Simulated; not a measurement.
# LiMoO2: one candidate structure

Aim: relax LiMoO2 from this start, structure listed in a database for this formula (R-3m, No. 166), and see where it ends.

Program: an electronic-structure code. Level of theory: DFT PBE, scalar-relativistic, plane waves, PAW. These are calculated values, not measurements.

## 1. The system as given

The structure is trigonal, space group R-3m (No. 166). The conventional cell has a = 2.769 Å, b = 2.769 Å, c = 16.050 Å, α = 90.00°, β = 90.00°, γ = 120.00°. Around Li (site symmetry -3m) lie 6 O at 2.05 Å. Mo (site symmetry -3m) has 6 O at 2.12 Å in its first shell of neighbours. O (site symmetry 3m) is surrounded by 3 Li at 2.05 Å and 3 Mo at 2.12 Å.

Structure file:

```xyz
4
Lattice="1.3846 0.7994 5.3498 -1.3846 0.7994 5.3498 0.0000 -1.5988 5.3498" Properties=species:S:1:pos:R:3 pbc="T T T"
Li    0.0000    0.0000    8.0248
Mo    0.0000    0.0000    0.0000
O     0.0000    0.0000    3.9545
O     0.0000    0.0000   12.0950
```

## 2. A first look at the start

input.yaml reads:

```yaml
crystal:
  lattice:
    - [1.3846350788, 0.7994194355, 5.349834149]
    - [-1.3846350788, 0.7994194355, 5.349834149]
    - [0.0, -1.598838871, 5.349834149]
  atoms:
    - { symbol: Li, position: [0.5, 0.5, 0.5] }
    - { symbol: Mo, position: [0.0, 0.0, 0.0], spin: 1.0 }
    - { symbol: O, position: [0.24639321, 0.24639321, 0.24639321] }
    - { symbol: O, position: [0.75360679, 0.75360679, 0.75360679] }
basis:
  ecutwfc: 420
kpoints:
  mp_grid: { grid: [6, 6, 6] }
hamiltonian:
  xc: pbe
scf:
  occupations: { method: gaussian, width: 0.1 }
  lower_state_search: "off"
output:
  forces: true
  stress: true
  eigenvalues: true
  populations: true
magnetization:
  spin_polarized: true
```

On the command line:

```console
dft run input.yaml --threads 1 --pin off --max-ram 2560MiB --backend cpu --events-out ev --progress --plain --runs-dir out
```

The program printed (excerpt; [...] marks lines left out):

```text
[...]
SCF converged after 20 iterations
Magnetization: 0.0605 μB (14.5303 up, 14.4697 down)
Absolute magnetization: 0.0616 μB (∫|ρ↑−ρ↓|, with the PAW one-centre terms)
Spin contamination: 0.0000 ħ² per cell (⟨S²⟩ above its minimum at these occupations)
Per-site moments (μB) at R_I (Å): [(1.0115870233282046e-5, 0.8447279485067187), (0.034439334867677626, 0.8753630436232855), (0.003892351203218486, 0.8447279485067187), (0.0038923512032184673, 0.8447279485067188)]
Free energy (F): -6298.000026 eV
[...]
E sigma→0 (E₀):  -6297.994387 eV
Entropy (-TS):   -0.011277 eV (-2.819 meV/atom)
Fermi energy:    14.411156 eV
[...]
--- Forces (eV/Å), atoms counted from 1 ---
  atom   1  Li    -0.00000000     0.00000000    -0.00000000
  atom   2  Mo     0.00000000     0.00000000     0.00000000
  atom   3  O      0.00000000     0.00000000    -0.08540054
  atom   4  O      0.00000000    -0.00000000     0.08540054
[...]
--- Stress (GPa, compression-positive) ---
        4.293340       0.000000       0.000000
        0.000000       4.293340      -0.000000
        0.000000      -0.000000       5.119545
  P = ⅓ Tr σ = 4.5687 GPa (45.687 kbar)
--- Band table (eV; the first three rows and the last of 64) ---
  k-point 0 ↑: bands = ["-47.8655", "-30.9357", "-22.0949", "-21.2920", "-21.2920", "-6.0965", "-4.9631", "6.1502", "9.1751", "9.1751", "10.2644", "11.3881", "11.3881", "12.4505", "13.7295", "13.7295", "17.0451", "17.0451", "18.5762"]
[...]
--- Löwdin populations: 4 sites ---
  site symbol       q [e]    m [muB]
     0     Li      2.2672    -0.0001
     1     Mo     13.0733     0.0521
     2      O      6.7579     0.0041
     3      O      6.7579     0.0041
  spilling = 0.004952 (of n_electrons = 29.000000)
```

It took 5.9 s on 1 thread of Arm Neoverse V2, shared host; peak memory 0.31 GiB.

Site by site:

| atom | Löwdin electrons |
| --- | --- |
| Li1 | 2.27 |
| Mo2 | 13.07 |
| O3 | 6.76 |
| O4 | 6.76 |

The probe gives pressure 4.6 GPa, largest force 0.09 eV/Å, gap on this mesh none (metal). With stress or forces this large, a rough relaxation on a coarse mesh goes ahead of the careful one.

## 3. Rough relaxation on the coarse mesh

Changes to input.yaml since step 2:

```diff
@@ -7,5 +7,5 @@
     - { symbol: Li, position: [0.5, 0.5, 0.5] }
-    - { symbol: Mo, position: [0.0, 0.0, 0.0], spin: 1.0 }
-    - { symbol: O, position: [0.24639321, 0.24639321, 0.24639321] }
-    - { symbol: O, position: [0.75360679, 0.75360679, 0.75360679] }
+    - { symbol: Mo, position: [0.0, 0.0, 0.0], spin: 0.07 }
+    - { symbol: O, position: [0.24639321, 0.24639321, 0.24639321], spin: 0.01 }
+    - { symbol: O, position: [0.75360679, 0.75360679, 0.75360679], spin: 0.01 }
 basis:
@@ -26 +26,6 @@
   spin_polarized: true
+relax:
+  adjacent_minimum: "off"
+  f_tol: 0.04
+  max_steps: 70
+  cell: { stress_tol: 0.4 }
```

On the command line:

```console
dft run input.yaml --threads 1 --pin off --max-ram 2560MiB --backend cpu --events-out ev --progress --plain --runs-dir out
```

The program printed:

```text
Warning: RAYON_NUM_THREADS=1 ignored (pool sized by the plan → 1); use --threads N
basis.fft_grid_basis auto: the FFT boxes are laid along the combinations [[1, 0, -1], [0, 1, -1], [0, 0, 1]] of the cell's own vectors, 2.769, 2.769 and 5.584 Å long. The dense box has 20×20×40 points. Along the cell's own vectors, as sized, it would have 40×40×40, 4.00 times as many. Of the 12 symmetry operations that the crystal satisfies within crystal.symmetry.tolerance (time reversal apart; of a slab, those that keep its plane) the dense box along the cell's own vectors carries 12, and the one as laid loses 8 of those. basis.fft_grid_basis: typed keeps the cell's own vectors: state it where this run's energies or levels are differenced outside the engine with another run's, or held beside a run that keeps those vectors.
Engine: dft, aarch64-unknown-linux-gnu
Pseudopotentials: kind: paw
Pseudopotential: Li, paw, valence charge 3, recommended cutoff 420 eV (normal), Li.paw
Pseudopotential: Mo, paw, valence charge 14, recommended cutoff 420 eV (normal), Mo.paw
Pseudopotential: O, paw, valence charge 6, recommended cutoff 420 eV (normal), O.paw
Functional definition: PBE
  parameter kappa = 0.804
  parameter beta = 0.06672455060314922
  exchange = pbe_x(kappa = kappa, mu = beta*pi^2/3)
  correlation = pbe_c(beta = beta)
Crystal: 4 atoms, lattice volume = 35.531 Å³
Basis set: ecut = 420 eV, 707 PW (Γ), FFT grids on a1−a3, a2−a3, a3, exchange–correlation on 40×40×80 points (8 copies of the dense FFT grid, shifted against one another)
Bands: 19, of which v1, the nominal top of the filled ones, is band 15 counted from 1 (14 counted from 0)
Symmetry: 12 space group operations
Space group: R-3m (ITA 166), of the structure as read, at distance tolerance 3.3e-5 Å
Magnetic group: BNS 166.97 (UNI 1327), of the structure as read, at distance tolerance 3.3e-5 Å
k-points: 32 of 216
Non-local potential: Li, projectors of the file, l = 0: 3, l = 1: 2, l = 2: 1
Non-local potential: Mo, projectors of the file, l = 0: 3, l = 1: 2, l = 2: 2, l = 3: 1
Non-local potential: O, projectors of the file, l = 0: 2, l = 1: 2, l = 2: 1
PAW form: soft (Blöchl's): semilocal exchange-correlation on the pseudo side does not see the compensation charge
PAW one-centre angular grid: Li, 110 points (default); XC on 64 Gauss nodes
PAW one-centre angular grid: Mo, 590 points (default); XC on 64 Gauss nodes
PAW one-centre angular grid: O, 110 points (default); XC on 64 Gauss nodes
Initial density: superposition of atomic densities (chi_scale 0.1, normalization cell, long waves kept (reshape's long-wave potential 0.11 eV rms))
Starting moments: Σ|m| = 0.09 μB on 3 of 4 sites
Initial wavefunctions: pseudopotential atomic-orbital guess
Functional: x = pbe(κ = 0.804, μ = 0.2195149727645171), c = pbe(β = 0.06672455060314922)
SCF iter   1: F=—  HF=-6299.083892 eV  |F-HF|=—  |Δ(HF+E_count)|=         —  Δρ=5.32e-2 (↑5.32e-2 ↓5.27e-2)  dr2=5.41e0  dr2_m=1.16e-3  M=0.034 μB ∫|m|=0.036 μB  β_m=0.30  ethr=3.10e-3  ⟨swp⟩=5.3  Hψ=5507  notcnv=0
preconditioner: auto → none  [metal: Δε(μ)=0.017 eV  Ē_g=12.540 eV  σ=0.100 eV  W_gap=0.10  n_scr=4 (ndim 8)  ℏωp=27.2 eV  f_vac=0.000  D(μ)=1.60/eV (n_scr^D=16)  sad-step TF]
SCF iter   2: F=—  HF=-6298.317825 eV  |F-HF|=—  |Δ(HF+E_count)|=   7.66e-1  Δρ=2.97e-2 (↑2.97e-2 ↓2.91e-2)  dr2=1.75e0  dr2_m=6.14e-4  M=0.032 μB ∫|m|=0.034 μB  β_m=0.30  ethr=3.10e-3  ⟨swp⟩=2.3  Hψ=2351  notcnv=0  defer=28
SCF iter   3: F=—  HF=-6298.008323 eV  |F-HF|=—  |Δ(HF+E_count)|=   3.10e-1  Δρ=1.50e-2 (↑1.48e-2 ↓1.50e-2)  dr2=1.23e-1  dr2_m=2.24e-4  M=0.041 μB ∫|m|=0.041 μB  β_m=0.30  ethr=3.10e-3  ⟨swp⟩=2.2  Hψ=2055  notcnv=0  defer=28
SCF iter   4: F=—  HF=-6297.998624 eV  |F-HF|=—  |Δ(HF+E_count)|=   9.70e-3  Δρ=7.54e-3 (↑7.54e-3 ↓7.52e-3)  dr2=5.02e-2  dr2_m=1.38e-4  M=0.037 μB ∫|m|=0.038 μB  β_m=0.30  ethr=4.23e-4  ⟨swp⟩=2.8  Hψ=2505  notcnv=0  defer=31
SCF iter   5: F=—  HF=-6298.002224 eV  |F-HF|=—  |Δ(HF+E_count)|=   3.60e-3  Δρ=2.87e-3 (↑2.56e-3 ↓2.87e-3)  dr2=1.52e-2  dr2_m=5.85e-5  M=0.040 μB ∫|m|=0.041 μB  β_m=0.30  ethr=1.73e-4  ⟨swp⟩=2.2  Hψ=1885  notcnv=0  defer=31
SCF iter   6: F=—  HF=-6298.000386 eV  |F-HF|=—  |Δ(HF+E_count)|=   1.84e-3  Δρ=1.16e-3 (↑1.16e-3 ↓9.30e-4)  dr2=2.46e-3  dr2_m=3.67e-5  M=0.038 μB ∫|m|=0.039 μB  β_m=0.30  ethr=5.26e-5  ⟨swp⟩=2.2  Hψ=1647  notcnv=0  defer=31
SCF iter   7: F=—  HF=-6298.000033 eV  |F-HF|=—  |Δ(HF+E_count)|=   3.53e-4  Δρ=3.31e-4 (↑3.19e-4 ↓3.31e-4)  dr2=5.99e-5  dr2_m=1.81e-5  M=0.039 μB ∫|m|=0.040 μB  β_m=1.00  ethr=8.48e-6  ⟨swp⟩=1.8  Hψ=1877  notcnv=0  defer=31
SCF iter   8: F=—  HF=-6298.000018 eV  |F-HF|=—  |Δ(HF+E_count)|=   1.53e-5  Δρ=9.38e-5 (↑9.38e-5 ↓7.62e-5)  dr2=2.97e-6  dr2_m=2.92e-7  M=0.039 μB ∫|m|=0.040 μB  β_m=0.30  ethr=2.06e-7  ⟨swp⟩=2.3  Hψ=1901  notcnv=0  defer=31
SCF iter   9: F=—  HF=-6298.000023 eV  |F-HF|=—  |Δ(HF+E_count)|=   5.06e-6  Δρ=3.77e-5 (↑2.87e-5 ↓3.77e-5)  dr2=8.41e-7  dr2_m=2.09e-7  M=0.039 μB ∫|m|=0.040 μB  β_m=0.30  ethr=1.02e-8  ⟨swp⟩=2.0  Hψ=2131  notcnv=0  defer=31
Mixer restart at iter 9: flushing history
spin-set hold released at iteration 9 (site moments contracting): the magnetisation degrees of freedom join the quasi-Newton model from the next iteration; the mixer history was flushed
SCF iter  10: F=—  HF=-6298.000023 eV  |F-HF|=—  |Δ(HF+E_count)|=   1.52e-7  Δρ=2.88e-5 (↑2.88e-5 ↓2.25e-5)  dr2=2.37e-7  dr2_m=1.42e-7  M=0.039 μB ∫|m|=0.040 μB  β_m=0.41  ethr=2.90e-9  ⟨swp⟩=2.6  Hψ=1825  notcnv=0  defer=31
SCF iter  11: F=—  HF=-6298.000024 eV  |F-HF|=—  |Δ(HF+E_count)|=   2.03e-7  Δρ=2.24e-5 (↑1.76e-5 ↓2.24e-5)  dr2=2.13e-7  dr2_m=9.32e-8  M=0.040 μB ∫|m|=0.040 μB  β_m=0.53  ethr=3.45e-10  ⟨swp⟩=6.5  Hψ=4417  notcnv=0
iter 12 did not close the SCF: its close was put off for a magnetic moment that had not settled (scf_convergence_deferred on its scf_iter line)
SCF iter  12: F=-6298.000024 eV  HF=-6298.000024 eV  |F-HF|=3.16e-8  |Δ(HF+E_count)|=   1.59e-7  Δρ=1.19e-5 (↑1.19e-5 ↓1.11e-5)  dr2=1.70e-9  dr2_m=4.26e-8  M=0.040 μB ∫|m|=0.041 μB  β_m=0.73  ethr=3.45e-10  ⟨swp⟩=2.1  Hψ=4379  notcnv=0
iter 13 did not close the SCF: its close was put off for a magnetic moment that had not settled (scf_convergence_deferred on its scf_iter line)
SCF iter  13: F=-6298.000024 eV  HF=-6298.000024 eV  |F-HF|=2.87e-8  |Δ(HF+E_count)|=   4.72e-8  Δρ=1.14e-5 (↑1.11e-5 ↓1.14e-5)  dr2=5.25e-10  dr2_m=4.12e-8  M=0.040 μB ∫|m|=0.041 μB  β_m=0.87  ethr=5.86e-12  ⟨swp⟩=1.0  Hψ=3621  notcnv=0
iter 14 did not close the SCF: its close was put off for a magnetic moment that had not settled (scf_convergence_deferred on its scf_iter line)
SCF iter  14: F=-6298.000024 eV  HF=-6298.000024 eV  |F-HF|=2.77e-8  |Δ(HF+E_count)|=   5.00e-8  Δρ=1.14e-5 (↑1.14e-5 ↓1.11e-5)  dr2=5.60e-10  dr2_m=4.12e-8  M=0.040 μB ∫|m|=0.041 μB  β_m=0.93  ethr=1.81e-12  ⟨swp⟩=1.2  Hψ=4125  notcnv=0
iter 15 did not close the SCF: its close was put off for a magnetic moment that had not settled (scf_convergence_deferred on its scf_iter line)
SCF iter  15: F=-6298.000024 eV  HF=-6298.000024 eV  |F-HF|=2.73e-8  |Δ(HF+E_count)|=   7.39e-8  Δρ=1.14e-5 (↑1.14e-5 ↓1.10e-5)  dr2=5.30e-10  dr2_m=4.07e-8  M=0.041 μB ∫|m|=0.042 μB  β_m=0.31  ethr=1.81e-12  ⟨swp⟩=1.3  Hψ=4640  notcnv=0
iter 16 did not close the SCF: its close was put off for a magnetic moment that had not settled (scf_convergence_deferred on its scf_iter line)
SCF iter  16: F=-6298.000024 eV  HF=-6298.000024 eV  |F-HF|=2.52e-8  |Δ(HF+E_count)|=   4.33e-7  Δρ=1.04e-5 (↑1.04e-5 ↓1.04e-5)  dr2=1.61e-10  dr2_m=3.50e-8  M=0.044 μB ∫|m|=0.044 μB  β_m=0.09  ethr=1.81e-12  ⟨swp⟩=1.5  Hψ=5016  notcnv=0
iter 17 did not close the SCF: its close was put off for a magnetic moment that had not settled (scf_convergence_deferred on its scf_iter line)
SCF iter  17: F=-6298.000025 eV  HF=-6298.000025 eV  |F-HF|=2.17e-8  |Δ(HF+E_count)|=   4.69e-7  Δρ=9.30e-6 (↑9.30e-6 ↓9.16e-6)  dr2=8.43e-11  dr2_m=2.77e-8  M=0.047 μB ∫|m|=0.048 μB  β_m=0.18  ethr=1.00e-12  ⟨swp⟩=1.5  Hψ=5333  notcnv=0
iter 18 did not close the SCF: its close was put off for a magnetic moment that had not settled (scf_convergence_deferred on its scf_iter line)
SCF iter  18: F=-6298.000026 eV  HF=-6298.000026 eV  |F-HF|=4.58e-9  |Δ(HF+E_count)|=   9.46e-7  Δρ=4.97e-6 (↑4.97e-6 ↓3.84e-6)  dr2=1.14e-9  dr2_m=5.88e-9  M=0.056 μB ∫|m|=0.057 μB  β_m=0.50  ethr=1.00e-12  ⟨swp⟩=1.8  Hψ=5926  notcnv=0
iter 19 did not close the SCF: its close was put off for a magnetic moment that had not settled (scf_convergence_deferred on its scf_iter line)
SCF iter  19: F=-6298.000026 eV  HF=-6298.000026 eV  |F-HF|=3.98e-9  |Δ(HF+E_count)|=   4.84e-8  Δρ=5.68e-6 (↑4.40e-6 ↓5.68e-6)  dr2=1.39e-9  dr2_m=7.81e-9  M=0.064 μB ∫|m|=0.065 μB  β_m=0.75  ethr=1.00e-12  ⟨swp⟩=1.8  Hψ=5914  notcnv=0
iter 20 did not close the SCF: its close was put off for a magnetic moment that had not settled (scf_convergence_deferred on its scf_iter line)
SCF iter  20: F=-6298.000026 eV  HF=-6298.000026 eV  |F-HF|=3.92e-9  |Δ(HF+E_count)|=   1.22e-7  Δρ=1.51e-6 (↑1.23e-6 ↓1.51e-6)  dr2=4.18e-9  dr2_m=3.88e-11  M=0.060 μB ∫|m|=0.061 μB  β_m=0.57  ethr=1.00e-12  ⟨swp⟩=1.5  Hψ=5375  notcnv=0
iter 21 did not close the SCF: its close was put off for a magnetic moment that had not settled (scf_convergence_deferred on its scf_iter line)
SCF iter  21: F=-6298.000026 eV  HF=-6298.000026 eV  |F-HF|=2.02e-10  |Δ(HF+E_count)|=   1.70e-8  Δρ=1.71e-6 (↑1.23e-6 ↓1.71e-6)  dr2=3.21e-10  dr2_m=6.72e-10  M=0.059 μB ∫|m|=0.060 μB  β_m=0.59  ethr=1.00e-12  ⟨swp⟩=1.0  Hψ=4623  notcnv=0
iter 22 did not close the SCF: its close was put off for a magnetic moment that had not settled (scf_convergence_deferred on its scf_iter line)
SCF iter  22: F=-6298.000026 eV  HF=-6298.000026 eV  |F-HF|=3.46e-11  |Δ(HF+E_count)|=   1.48e-8  Δρ=5.53e-7 (↑4.26e-7 ↓5.53e-7)  dr2=2.41e-11  dr2_m=7.45e-11  M=0.060 μB ∫|m|=0.061 μB  β_m=0.68  ethr=1.00e-12  ⟨swp⟩=1.0  Hψ=4590  notcnv=0
SCF iter  23: F=-6298.000026 eV  HF=-6298.000026 eV  |F-HF|=1.18e-11  |Δ(HF+E_count)|=   1.41e-9  Δρ=2.66e-7 (↑2.51e-7 ↓2.66e-7)  dr2=2.38e-12  dr2_m=2.10e-11  M=0.061 μB ∫|m|=0.062 μB  ethr=1.00e-12  ⟨swp⟩=1.0  Hψ=4554  notcnv=0
SCF 1 converged in 23 iterations: F = -6298.000026 eV  dr2 = 2.38e-12
relax step   1: F+E_penalty+E_count = -6298.00002590 eV  Δ(F+E_penalty+E_count) = +0.000e0 eV  max|allowed force component| = 8.539e-2 eV/Å  Δτ_max = 0.0000 Å  P = +4.569 GPa  Ω = 35.531 Å³  (23 SCF iters, dr2 threshold 1.00e-7 eV, accepted)
[... 30 lines left out ...]
relax step   2: F+E_penalty+E_count = -6298.00714678 eV  Δ(F+E_penalty+E_count) = -7.121e-3 eV  max|allowed force component| = 7.835e-2 eV/Å  Δτ_max = 0.0019 Å  P = +0.804 GPa  Ω = 36.107 Å³  energy of the carried Pulay correction = -2.412e-3 eV  (17 SCF iters, dr2 threshold 4.00e-7 eV, accepted)
[... 20 lines left out ...]
relax step   3: F+E_penalty+E_count = -6298.00776722 eV  Δ(F+E_penalty+E_count) = -6.204e-4 eV  max|allowed force component| = 2.264e-2 eV/Å  Δτ_max = 0.0080 Å  P = +0.013 GPa  Ω = 36.352 Å³  energy of the carried Pulay correction = -3.427e-3 eV  (10 SCF iters, dr2 threshold 4.00e-7 eV, accepted)
[... 9 lines left out ...]
relax step   4: F+E_penalty+E_count = -6298.01165949 eV  Δ(F+E_penalty+E_count) = -3.892e-3 eV  max|allowed force component| = 2.256e-2 eV/Å  Δτ_max = 0.0000 Å  P = +0.194 GPa  Ω = 36.352 Å³  stress off target by 2.35e-1 GPa  SCF on the basis re-selected at this cell (its energy is not comparable with the rows above)  (5 SCF iters)
basis re-selected at this cell: Δ(F+E_penalty+E_count) = -3.892e-3 eV, ΔP = +0.180 GPa vs the last step (what re-selecting the basis moved, of the pressure what is left beyond the Pulay correction that the steps carried, after the strain that the cell walked since its last selection, with what the two solves' SCF thresholds leave and, on support functions, any second-order correction that the steps lacked; it is no measure of the basis error at this ecutwfc). This SCF's stress stands 2.35e-1 GPa from its target on what of the cell is left free (relax.cell.stress_tol is 4.00e-1 GPa) and its largest allowed force component is 2.26e-2 eV/Å (relax.f_tol is 4.00e-2 eV/Å): within both
SCF converged after 5 iterations
Magnetization: 0.1042 μB (14.5521 up, 14.4479 down)
Absolute magnetization: 0.1061 μB (∫|ρ↑−ρ↓|, with the PAW one-centre terms)
Spin contamination: 0.0001 ħ² per cell (⟨S²⟩ above its minimum at these occupations)
Per-site moments (μB) at R_I (Å): [(2.5543786679300945e-5, 0.8540231533221708), (0.05944321867125072, 0.8797899940582173), (0.006755680697219052, 0.8540231533221712), (0.006755680697219102, 0.8540231533221708)]
Free energy (F): -6298.011659 eV
Harris-Foulkes:  -6298.011659 eV  (|F-HF|=5.04e-9)
Internal energy: -6298.000999 eV  (E = F + TS)
E sigma→0 (E₀):  -6298.006329 eV
Entropy (-TS):   -0.010660 eV (-2.665 meV/atom)
Fermi energy:    14.015053 eV
--- Per-component energies (eV) ---
  E_band       = -175.743420
  E_kinetic    = 816.722336
  E_local      = -1856.163719  (includes V_loc(G=0)·N_el)
  E_nonlocal   = 205.409366
  E_hartree    = 659.465153
  E_xc         = -343.219008
  E_vxc        = -433.166883  (∫ρ·V_xc dr)
  E_paw        = -3538.113675  (= ΣΔE_a)
  E_vpaw       = -227.479691  (= ΣTr[D̂ρ^β])
  E_aug_tail   = 0.004918  (compensation charges beyond the density's cutoff)
  E_ewald      = -2242.106370
  E_smearing   = -0.010660  (= −TS)
  E_closure    = 0.000000  (closes the sum)
  Σ components = -6298.011659   (vs F -6298.011659, Δ=0.00e0)
--- Forces (eV/Å), atoms counted from 1 ---
  atom   1  Li     0.00000000    -0.00000000     0.00000000
  atom   2  Mo    -0.00000000     0.00000000     0.00000000
  atom   3  O     -0.00000000    -0.00000000     0.02256317
  atom   4  O      0.00000000     0.00000000    -0.02256317
  max |Σ_I F_I| component: 6.94e-18 eV/Å
--- Stress (GPa, compression-positive) ---
        0.234789       0.000000       0.000000
        0.000000       0.234789      -0.000000
        0.000000      -0.000000       0.111845
  P = ⅓ Tr σ = 0.1938 GPa (1.938 kbar)
--- Band table (eV; the first three rows and the last of 64) ---
  k-point 0 ↑: bands = ["-48.2631", "-31.4034", "-22.4711", "-21.7225", "-21.7225", "-6.3793", "-5.3013", "5.8592", "8.8509", "8.8509", "9.8773", "11.0239", "11.0239", "12.0913", "13.3259", "13.3259", "16.5886", "16.5886", "17.9910"]
  k-point 1 ↑: bands = ["-48.2166", "-31.3932", "-22.4003", "-22.0530", "-21.7936", "-6.0492", "-5.3209", "6.4548", "7.9304", "9.0033", "9.4044", "10.1267", "10.5554", "12.2014", "13.2906", "13.9933", "16.4357", "16.7879", "19.1916"]
  k-point 2 ↑: bands = ["-48.1224", "-31.3728", "-22.6796", "-22.2538", "-21.9328", "-5.6353", "-5.0883", "6.6514", "6.9344", "8.3251", "8.7456", "9.3235", "10.4055", "11.4400", "14.9560", "15.4725", "16.9028", "17.1597", "20.9076"]
  k-point 31 ↓: bands = ["-48.2057", "-31.4037", "-22.4358", "-21.6462", "-21.6462", "-6.2092", "-5.4888", "6.6114", "8.4413", "8.9140", "8.9140", "10.9742", "10.9742", "12.7657", "13.4518", "13.4518", "16.6087", "16.6087", "18.5552"]
--- Relaxed structure (3 steps of the walk, 3 accepted, 1 SCFs on fresh bases) ---
  F+E_penalty+E_count = -6298.01165949 eV   max|allowed force component| = 2.256e-2 eV/Å   (the final SCF, on the basis selected at the relaxed cell)
  cell:  # Å, volume = 36.3523 Å³
    - [1.3929210464230697, 0.8042033411122548, 5.408636986553745]
    - [-1.3929210464230697, 0.8042033411122548, 5.408636986553745]
    - [3.892110965419507e-34, -1.6084066822245087, 5.408636986553745]
  atoms:
    - { symbol: Li, position: [0.49999999999999994, 0.49999999999999994, 0.49999999999999994] }
    - { symbol: Mo, position: [1.3510726280342287e-20, 1.3510726280342304e-20, 1.3510726280342287e-20] }
    - { symbol: O, position: [0.2470082958971885, 0.2470082958971885, 0.2470082958971885] }
    - { symbol: O, position: [0.7529917041028114, 0.7529917041028114, 0.7529917041028112] }
--- Löwdin populations: 4 sites ---
  site symbol       q [e]    m [muB]
     0     Li      2.2683    -0.0001
     1     Mo     13.0686     0.0895
     2      O      6.7597     0.0072
     3      O      6.7597     0.0072
  spilling = 0.004959 (of n_electrons = 29.000000)
```

It took 20 s on 1 thread of Arm Neoverse V2, shared host; peak memory 0.32 GiB.

Relaxation path:

```
step  energy from step 1 (eV/cell)  largest force component (eV/Å)  pressure (GPa)  volume (Å³)
   1                        0.0000                          0.0854            4.57        35.53
   2                       -0.0071                          0.0784            0.80        36.11
   3                       -0.0077                          0.0226            0.01        36.35
   4                       -0.0116                          0.0226            0.19        36.35
```

Step 1 is the start. Step 4 repeats the geometry before it on a plane-wave basis chosen anew for that cell, so its energy need not be comparable with the rows above.

Lengths and angles in the start's conventional setting:

|  | before | after | change |
| --- | --- | --- | --- |
| a (Å) | 2.769 | 2.786 | +0.6 % |
| b (Å) | 2.769 | 2.786 | +0.6 % |
| c (Å) | 16.050 | 16.226 | +1.1 % |
| volume (Å³/atom) | 8.88 | 9.09 | +2.3 % |
| shortest distance (Å) | 2.048 | 2.070 | +1.1 % |
| space group (0.01 Å) | R-3m | R-3m | same |

Forces and stress were held to the start's 12 operations: a distortion of lower symmetry was not tested.

Per atom:

| atom | moment in the atom's sphere (μB) | Löwdin electrons |
| --- | --- | --- |
| Li1 | 0.00 | 2.27 |
| Mo2 | 0.06 | 13.07 |
| O3 | 0.01 | 6.76 |
| O4 | 0.01 | 6.76 |

(Part 1 of 2 ends here.)
